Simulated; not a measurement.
Molecular dynamics of Mg$_{16}$Al$_{12}$H

The input (input.yaml):

```yaml
accuracy: low
crystal:
  lattice:
    - [5.307668, -7.509671, 0.0]
    - [5.307668, 7.509671, 0.0]
    - [-5.298453, 0.0, 7.460748]
  atoms:
    - { symbol: Mg, position: [0.436032, 0.436032, 0.696426] }
    - { symbol: Mg, position: [0.01301, 0.01301, 0.338868] }
    - { symbol: Mg, position: [0.986765, 0.986765, 0.969513] }
    - { symbol: Mg, position: [0.694897, 0.694897, 0.276251] }
    - { symbol: Mg, position: [0.607088, 0.329068, 0.990502] }
    - { symbol: Mg, position: [0.71664, 0.423877, 0.40727] }
    - { symbol: Mg, position: [0.32309, 0.003511, 0.588439] }
    - { symbol: Mg, position: [0.352283, 0.012653, 0.991699] }
    - { symbol: Mg, position: [0.006995, 0.606, 0.307553] }
    - { symbol: Mg, position: [0.694661, 0.290704, 0.67823] }
    - { symbol: Mg, position: [0.290704, 0.694661, 0.67823] }
    - { symbol: Mg, position: [0.606, 0.006995, 0.307553] }
    - { symbol: Mg, position: [0.012653, 0.352283, 0.991699] }
    - { symbol: Mg, position: [0.003511, 0.32309, 0.588439] }
    - { symbol: Mg, position: [0.423877, 0.71664, 0.40727] }
    - { symbol: Mg, position: [0.329068, 0.607088, 0.990502] }
    - { symbol: Al, position: [0.196221, 0.196221, 0.800871] }
    - { symbol: Al, position: [0.365124, 0.365124, 0.166198] }
    - { symbol: Al, position: [0.830146, 0.646442, 0.996505] }
    - { symbol: Al, position: [0.007807, 0.822959, 0.625564] }
    - { symbol: Al, position: [0.368517, 0.180831, 0.351041] }
    - { symbol: Al, position: [0.012974, 0.642127, 0.810221] }
    - { symbol: Al, position: [0.20012, 0.819492, 0.181679] }
    - { symbol: Al, position: [0.819492, 0.20012, 0.181679] }
    - { symbol: Al, position: [0.642127, 0.012974, 0.810221] }
    - { symbol: Al, position: [0.180831, 0.368517, 0.351041] }
    - { symbol: Al, position: [0.822959, 0.007807, 0.625564] }
    - { symbol: Al, position: [0.646442, 0.830146, 0.996505] }
    - { symbol: H, position: [0.409971, 0.409971, 0.894475] }
basis:
  ecutwfc: 420.0
kpoints:
  mp_grid: { grid: [1, 1, 1] }
hamiltonian:
  xc: pbesol
scf:
  occupations: { method: fermi_dirac, width: 0.05 }
  lower_state_search: "off"
md:
  timestep: 0.5
  n_steps: 100
  ensemble: nve
  temperature: 3000.0
  initial_velocities: maxwell_boltzmann
  seed: 532410
```

Run as:

```bash
$ dft run input.yaml --threads 1 --pin off --max-ram 3072MiB --backend cpu --events-out ev --progress --plain --runs-dir out
```

It starts from an unrelaxed structure (largest force component 0.43 eV/Å).

Output, in part (step lines):

```
md step     0: t =     0.00 fs  T =  3000.0 K  F+E_penalty+E_count = -36894.23739855 eV  E_kin = 10.857840 eV  conserved = -36883.37955864 eV  (11 SCF iters)
md step     1: t =     0.50 fs  T =  2993.3 K  F+E_penalty+E_count = -36894.21303689 eV  E_kin = 10.833481 eV  conserved = -36883.37955577 eV  (7 SCF iters)
md step     2: t =     1.00 fs  T =  2984.7 K  F+E_penalty+E_count = -36894.18192457 eV  E_kin = 10.802374 eV  conserved = -36883.37955068 eV  (7 SCF iters)
md step     3: t =     1.50 fs  T =  2974.2 K  F+E_penalty+E_count = -36894.14416020 eV  E_kin = 10.764617 eV  conserved = -36883.37954363 eV  (7 SCF iters)
md step     4: t =     2.00 fs  T =  2962.0 K  F+E_penalty+E_count = -36894.09987895 eV  E_kin = 10.720344 eV  conserved = -36883.37953512 eV  (7 SCF iters)
md step     5: t =     2.50 fs  T =  2948.0 K  F+E_penalty+E_count = -36894.04924559 eV  E_kin = 10.669721 eV  conserved = -36883.37952507 eV  (3 SCF iters)
md step     6: t =     3.00 fs  T =  2932.3 K  F+E_penalty+E_count = -36893.99244589 eV  E_kin = 10.612932 eV  conserved = -36883.37951424 eV  (3 SCF iters)
md step     7: t =     3.50 fs  T =  2915.0 K  F+E_penalty+E_count = -36893.92967661 eV  E_kin = 10.550173 eV  conserved = -36883.37950370 eV  (2 SCF iters)
[... lines left out ...]
```

The steps, from the saved trajectory:

| time (fs) | T (K) | potential energy less start (eV) | conserved less start (meV/atom) |
| --- | --- | --- | --- |
| 0.0 | 3000 | 0.000 | 0.00 |
| 1.5 | 2974 | 0.093 | 0.00 |
| 3.0 | 2932 | 0.245 | 0.00 |
| 4.5 | 2876 | 0.450 | 0.00 |
| 6.0 | 2805 | 0.705 | 0.00 |
| 7.5 | 2722 | 1.006 | 0.00 |
| 9.0 | 2626 | 1.354 | 0.00 |
| 10.5 | 2516 | 1.752 | 0.00 |
| 12.0 | 2392 | 2.201 | 0.00 |
| 13.5 | 2254 | 2.701 | 0.00 |
| 15.0 | 2103 | 3.246 | 0.00 |
| 16.5 | 1943 | 3.827 | 0.01 |
| 18.0 | 1776 | 4.430 | 0.01 |
| 19.5 | 1608 | 5.037 | 0.01 |
| 21.0 | 1444 | 5.631 | 0.02 |
| 22.5 | 1290 | 6.190 | 0.02 |
| 24.0 | 1150 | 6.695 | 0.03 |
| 25.5 | 1030 | 7.130 | 0.03 |
| 27.0 | 933 | 7.482 | 0.03 |
| 28.5 | 861 | 7.742 | 0.03 |
| 30.0 | 815 | 7.909 | 0.03 |
| 31.5 | 794 | 7.985 | 0.03 |
| 33.0 | 796 | 7.978 | 0.03 |
| 34.5 | 817 | 7.900 | 0.02 |
| 36.0 | 855 | 7.763 | 0.02 |
| 37.5 | 905 | 7.582 | 0.02 |
| 39.0 | 964 | 7.369 | 0.02 |
| 40.5 | 1029 | 7.134 | 0.01 |
| 42.0 | 1098 | 6.885 | 0.01 |
| 43.5 | 1169 | 6.627 | 0.01 |
| 45.0 | 1240 | 6.370 | 0.01 |
| 46.5 | 1308 | 6.125 | 0.00 |
| 48.0 | 1369 | 5.904 | 0.00 |
| 49.5 | 1421 | 5.715 | 0.00 |

All steps were run. The conserved energy stayed within 0.033 meV per atom of its start (net change 0.0041 meV per atom), so the integration is sound. A run of 0.05 ps of so small a system gives no equilibrium averages. Limits of this set-up: coarse k mesh, odd electron count without spin, low accuracy level.

Mean squared displacements from the first frame to the last, about the centre of mass: Mg 0.23 Å², Al 0.20 Å², H 0.52 Å².

Last frame:

```xyz
29
Lattice="5.3077 -7.5097 0.0000 5.3077 7.5097 0.0000 -5.2985 0.0000 7.4607" Properties=species:S:1:pos:R:3
Mg 1.135 0.251 4.864
Mg -1.518 -0.025 2.541
Mg 5.779 0.200 6.823
Mg 6.030 -0.318 2.352
Mg -0.201 -2.105 7.607
Mg 3.689 -1.625 3.113
Mg -1.199 -2.456 4.216
Mg -3.142 -3.144 7.218
Mg 1.495 4.410 2.240
Mg 2.115 -3.038 4.921
Mg 1.354 2.901 5.265
Mg 1.292 -4.455 2.513
Mg -3.097 2.635 7.307
Mg -1.260 2.586 4.871
Mg 3.403 2.638 3.284
Mg -0.283 1.582 7.857
Al -1.791 -0.278 5.531
Al 3.122 -0.182 0.716
Al 2.333 -1.262 7.388
Al 1.092 6.110 4.826
Al 0.775 -1.626 2.628
Al -0.662 5.050 6.556
Al 3.889 4.645 1.507
Al 4.573 -4.486 1.312
Al -0.612 -4.623 5.969
Al 1.281 1.370 2.274
Al 0.417 -6.114 4.516
Al 2.471 1.371 7.464
H -0.685 -0.202 7.298
```

The run took 6.7 min on 1 thread of Intel(R) Xeon(R) Platinum 8175M CPU @ 2.50GHz (Skylake/Cascade Lake), on a shared host, peak memory 0.68 GiB.
